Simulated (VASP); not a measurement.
Write the native input for VASP 6.6.1 that does the following.

- Task: relaxation of cell and atoms
- Functional: PBEsol
- Potentials or basis: VASP PAW PBE potentials, release 64 (Au, Ti_sv)
- Cutoff: 600 eV
- k mesh: 8 × 8 × 6
- Occupations: fermi-dirac, width 0.05 eV
- Spin: no spin polarisation
- Ladder: gaps
- Further INCAR settings: ALGO = Normal; EDIFF = 1e-06; IBRION = 2; EDIFFG = -0.01; NSW = 40; ISIF = 3

The structure of TiAu lies in POSCAR:

```
TiAu
1.0
    2.9864759274      0.0000000000      0.0000000000
   -1.4932379637      2.5863640209      0.0000000000
    0.0000000000      0.0000000000      4.5540180000
Au Ti
1 1
Direct
    0.3333333333      0.6666666667      0.5000000000
    0.0000000000      0.0000000000      0.0000000000
```

Measurements of this composition are mostly on another form, of space group No. 51.

These files were run (other wordings do the same):

INCAR

```
ALGO     = Normal         # electronic algorithm
EDIFF    = 1E-6           # SCF threshold, eV
EDIFFG   = -0.01          # ionic threshold
ENCUT    = 600            # plane-wave cutoff, eV
GGA      = PS             # functional
IBRION   = 2              # ionic algorithm
ISIF     = 3              # what is computed and relaxed
ISMEAR   = -1             # smearing method
LASPH    = True           # aspherical terms in the spheres
LCHARG   = False          # write CHGCAR
LREAL    = False          # projectors in reciprocal space
LWAVE    = False          # write WAVECAR
NELM     = 100            # most SCF steps
NSW      = 40             # ionic steps
PREC     = Accurate       # precision mode
SIGMA    = 0.05           # smearing width, eV
```

KPOINTS

```
k-points
0
Gamma
  8 8 6
```

Potentials or basis: VASP PAW PBE potentials, release 64 (Au, Ti_sv).

Launch:

```console
$ cat potpaw_PBE.64/Au/POTCAR potpaw_PBE.64/Ti_sv/POTCAR > POTCAR
$ mpirun -np 1 vasp_std > vasp.out
```

Results of the run:

```yaml
Relaxed_volume: 16.52 Å³/atom
Relaxed_cell: a = 2.896 Å, b = 2.896 Å, c = 4.551 Å, α = 90.00°, β = 90.00°, γ = 120.00°
Space_group_after_relaxing_to_0.05_Å: P-6m2 (No. 187)
Energy_gained_by_relaxing: 25.9 meV/atom
Ionic_steps: 8
Pressure_after_relaxing: 0.0 GPa
Band_gap_on_the_k_mesh: none (metal or under the smearing width)
```

Caveat: the PAW data sets were made with another functional, which shifts forces and pressure a little.

Wall time 94 s on 1 thread of Intel(R) Xeon(R) Platinum 8259CL CPU @ 2.50GHz (Skylake/Cascade Lake), with other jobs on the host, peak memory 0.18 GiB.
